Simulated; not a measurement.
## VPbClO₃, one structure, two calculations

Cell: a computed structure from the Materials Project (it need not be an observed phase), atoms as given.

Space group Pnma (No. 62); a = 10.5704, b = 5.3593, c = 7.3125 Å.

| site | Wyckoff | site symmetry | x | y | z |
| --- | --- | --- | --- | --- | --- |
| V | 4c | .m. | 0.5280 | 0.7500 | 0.9330 |
| Pb | 4c | .m. | 0.6576 | 0.7500 | 0.3894 |
| Cl | 4c | .m. | 0.6052 | 0.2500 | 0.5505 |
| O13 | 8d | 1 | 0.9150 | 0.0080 | 0.6128 |
| O14 | 4c | .m. | 0.3651 | 0.2500 | 0.2303 |

One atom of each set is listed.

First run. Method: Kohn–Sham DFT, PBE, plane waves and PAW, scalar-relativistic, 420 eV cutoff, Γ-centred 2×4×3 k-points, Fermi–Dirac smearing 0.02 eV.

| site | V_zz (10²¹ V/m²) | η |
| --- | --- | --- |
| V | 1.60 | 0.41 |
| Pb | -6.86 | 0.47 |
| Cl | -5.39 | 0.62 |
| O13 | -4.31 | 0.12 |
| O14 | 0.76 | 0.18 |

Second run. The same atoms and settings, except that the functional is r2SCAN and the cutoff is 500 eV.

Q: What does the second run give?

A: 

```json
{"site": "V", "V_zz": "1.51", "η": "0.68", "change of V_zz": "-0.09"}
{"site": "Pb", "V_zz": "-7.74", "η": "0.36", "change of V_zz": "-0.88"}
{"site": "Cl", "V_zz": "-4.95", "η": "0.75", "change of V_zz": "+0.44"}
{"site": "O13", "V_zz": "-4.44", "η": "0.07", "change of V_zz": "-0.13"}
{"site": "O14", "V_zz": "1.13", "η": "0.30", "change of V_zz": "+0.37"}
```

The largest change of V_zz is on Pb, from -6.86 to -7.74. In per cent, |V_zz| changes by -6 on V, +13 on Pb, -8 on Cl, +3 to +49 on O (all sites that start above 0.5). Where |V_zz| stays above 0.1, η moves most on V, from 0.41 to 0.68.

Spin–orbit coupling is left out, which by the program's warning shifts gradients at and beside Pb by some per cent, and by up to a factor of two.
For the first run: The largest force is 1.1 eV/Å, so the atoms aren't at the calculated equilibrium and relaxing them would move these values.
For the second run: At this cell the r2SCAN pressure is -6 GPa, so with r2SCAN the cell would shrink if it were relaxed. The entry's cell may itself be off. The largest force is 1.7 eV/Å, so the atoms aren't at the calculated equilibrium and relaxing them would move these values.

Run times: of two timed runs behind this (inputs of 24 atoms), the shorter needed 45 s of wall time and the longer 79 s, on one thread of Intel Xeon Platinum 8488C (Sapphire Rapids). Launch command: `dft run input.yaml --threads 1 --pin off --max-ram 2560MiB --backend cpu --events-out ev --progress --plain --runs-dir out`. The hosts were shared, and the program was a development build.
